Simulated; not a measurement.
input.yaml

```yaml
crystal:
  lattice:
    - [3.253032478, 0.0, 0.0]
    - [1.626516239, 3.9174937049, 0.0]
    - [1.626516239, 0.0, 4.1266027828]
  atoms:
    - { symbol: H, position: [0.983473, 0.001257, 0.003471] }
    - { symbol: Cl, position: [0.492958, 0.997276, 0.011254] }
basis:
  ecutwfc: 420
kpoints:
  mp_grid: { grid: [10, 10, 10] }
hamiltonian:
  xc: pbe
scf:
  occupations: { method: gaussian, width: 0.02 }
output:
  forces: true
  stress: true
  eigenvalues: true
```

Run as
```bash
dft run input.yaml --threads 1 --pin off --max-ram 1331MiB --backend cpu --events-out ev --progress --plain --runs-dir out
```

The calculation used an electronic-structure code, DFT PBE, scalar-relativistic, plane waves, PAW.

Abridged output:

```
Pseudopotentials: kind: paw
Pseudopotential: H, paw, valence charge 1, recommended cutoff 420 eV (normal)
Pseudopotential: Cl, paw, valence charge 7, recommended cutoff 420 eV (normal)
Functional definition: PBE
Crystal: 2 atoms, lattice volume = 52.588 Å³
Basis set: ecut = 420 eV, 1049 PW (Γ), exchange–correlation on 48×60×60 points (8 copies of the dense FFT grid, shifted against one another)
Bands: 8, of which v1, the nominal top of the filled ones, is band 4 counted from 1 (3 counted from 0)
Symmetry: 1 space group operations
Space group: P1 (ITA 1), of the structure as read, at distance tolerance 3.7e-5 Å
k-points: 504 of 1000 (time reversal used)
Initial density: superposition of atomic densities (neutral atoms: chi_scale 0, normalization atom), corrected by the library's trained network
Initial wavefunctions: pseudopotential atomic-orbital guess
Functional: x = pbe(κ = 0.804, μ = 0.21951497), c = pbe(β = 0.06672455)
SCF iter   1: F=—  HF=-1095.673861 eV  |F-HF|=—  |Δ(HF+E_count)|=         —  Δρ=2.69e-3  dr2=3.55e-3  ethr=1.77e-3  ⟨swp⟩=9.0  Hψ=35891  notcnv=0
SCF iter   2: F=—  HF=-1095.673718 eV  |F-HF|=—  |Δ(HF+E_count)|=   1.43e-4  Δρ=7.96e-4  dr2=1.87e-4  ethr=4.44e-5  ⟨swp⟩=2.2  Hψ=11521  notcnv=0
SCF iter   3: F=—  HF=-1095.673827 eV  |F-HF|=—  |Δ(HF+E_count)|=   1.09e-4  Δρ=2.94e-4  dr2=2.22e-5  ethr=2.34e-6  ⟨swp⟩=2.7  Hψ=6290  notcnv=0
SCF iter   4: F=—  HF=-1095.673859 eV  |F-HF|=—  |Δ(HF+E_count)|=   3.26e-5  Δρ=4.56e-5  dr2=3.26e-7  ethr=2.77e-7  ⟨swp⟩=2.3  Hψ=5221  notcnv=0
SCF iter   5: F=-1095.673861 eV  HF=-1095.673861 eV  |F-HF|=3.54e-8  |Δ(HF+E_count)|=   1.29e-6  Δρ=8.99e-6  dr2=1.52e-8  ethr=4.07e-9  ⟨swp⟩=2.6  Hψ=6222  notcnv=0
SCF iter   6: F=-1095.673861 eV  HF=-1095.673861 eV  |F-HF|=2.14e-10  |Δ(HF+E_count)|=   3.88e-8  Δρ=1.20e-6  dr2=6.74e-10  ethr=1.90e-10  ⟨swp⟩=2.0  Hψ=13328  notcnv=0
SCF 1 converged in 6 iterations: F = -1095.673861 eV  dr2 = 6.74e-10
SCF converged after 6 iterations
Free energy (F): -1095.673861 eV
Harris-Foulkes:  -1095.673861 eV  (|F-HF|=2.14e-10)
Internal energy: -1095.673861 eV  (E = F + TS)
E sigma→0 (E₀):  -1095.673861 eV
Fermi energy:    -2.307377 eV
--- Per-component energies (eV) ---
  E_band       = -63.643812
  E_kinetic    = 170.585457
  E_local      = -392.400751  (includes V_loc(G=0)·N_el)
  E_nonlocal   = 29.638211
  E_hartree    = 128.522460
  E_xc         = -114.178594
  E_vxc        = -131.103064  (∫ρ·V_xc dr)
  E_paw        = -659.713358  (= ΣΔE_a)
  E_vpaw       = 2.592131  (= ΣTr[D̂ρ^β])
  E_aug_tail   = -0.000718  (compensation charges beyond the density's cutoff)
  E_ewald      = -258.126567
  E_smearing   =  0.000000  (= −TS)
--- Forces (eV/Å), atoms counted from 1 ---
  atom   1  H     -0.70277277     0.02904712    -0.05930706
  atom   2  Cl     0.70276355    -0.02904348     0.05930209
--- Stress (GPa, compression-positive) ---
       -9.521609      -0.033787       0.069295
       -0.033787       0.097787      -0.002885
        0.069295      -0.002885       0.002249
  P = ⅓ Tr σ = -3.1405 GPa (-31.405 kbar)
--- Band table (eV; the first three rows and the last of 504) ---
  k-point 0: bands = ["-17.2443", "-4.1090", "-3.8873", "-3.7538", "-1.0155", "3.3572", "7.2474", "11.8514"]
  k-point 1: bands = ["-17.2401", "-4.1121", "-3.9589", "-3.7486", "-1.0189", "3.5188", "7.2798", "11.3615"]
  k-point 2: bands = ["-17.2290", "-4.1473", "-4.1098", "-3.7349", "-1.0290", "3.9619", "7.3121", "10.7165"]
  k-point 503: bands = ["-16.0456", "-9.8520", "-3.5653", "-3.5355", "5.3656", "6.1945", "8.4594", "9.4713"]
```

Self-consistency was reached.

The cell holds chains, and where no dispersion correction was added their binding is poorly described.

Time and hardware: the PBE single point behind this (2 atoms in its input) took 23 s on one thread (processor not recorded). The program was a development build.
